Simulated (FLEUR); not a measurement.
MnNi3 under changes of volume

One of the cells (11.596 Å³/atom); the others are scaled copies at fixed shape and fractional positions:

```
Ni Mn
1.0
     3.59300    0.00000    0.00000
     0.00000    3.59300    0.00000
     0.00000    0.00000    3.59300
Ni Mn
3 1
Direct
  0.50000 0.50000 0.00000
  0.50000 0.00000 0.50000
  0.00000 0.50000 0.50000
  0.00000 0.00000 0.00000
```

```yaml
Program: FLEUR MaX-R8.1 (later development tree)
Functional: LDA
Potentials_or_basis: all-electron
Basis: FLAPW
Kmax: 4.54 1/bohr
k_mesh: 7 × 7 × 7
Occupations: fermi-dirac, width 0.05 eV
Spin: collinear spin, ferromagnetic start
Starting_moments: "[1.001, 1.001, 1.001, 4.0] μB"
```

| volume (Å³/atom) | energy over the lowest point (meV/atom) | moment (μB per cell) |
| --- | --- | --- |
| 10.900 | 0.00 | 4.33 |
| 11.132 | 19.26 | 4.42 |
| 11.596 | ? | ? |
| 12.060 | 138.00 | 4.77 |
| 12.292 | 175.48 | 4.85 |

Question: What does the run at 11.596 Å³/atom give?

Answer: Energy over the lowest point 71.36 meV/atom; moment 4.60 μB per cell.

Worked out: A Birch-Murnaghan fit of order 2 (a polynomial in V^(-2/3)) to the other rows has no minimum within the range. It gives 71.39 meV/atom at 11.596 Å³/atom, against the run's 71.36. A straight line through the other rows of the moment, of slope 0.375 μB per Å³/atom, gives 4.59 μB, against the run's 4.60.

Energies are extrapolated to zero smearing.

Time and hardware: 5 timed runs behind this (LDA equation of state; inputs of 4 atoms) needed 2.6 to 3.1 min of wall time each (median 2.9 min), on one thread of Arm Neoverse V2. Launch command: `inpgen -f crystal.txt -profile fastHighL; fleur_MPI`. The hosts were shared, so the times are rough.
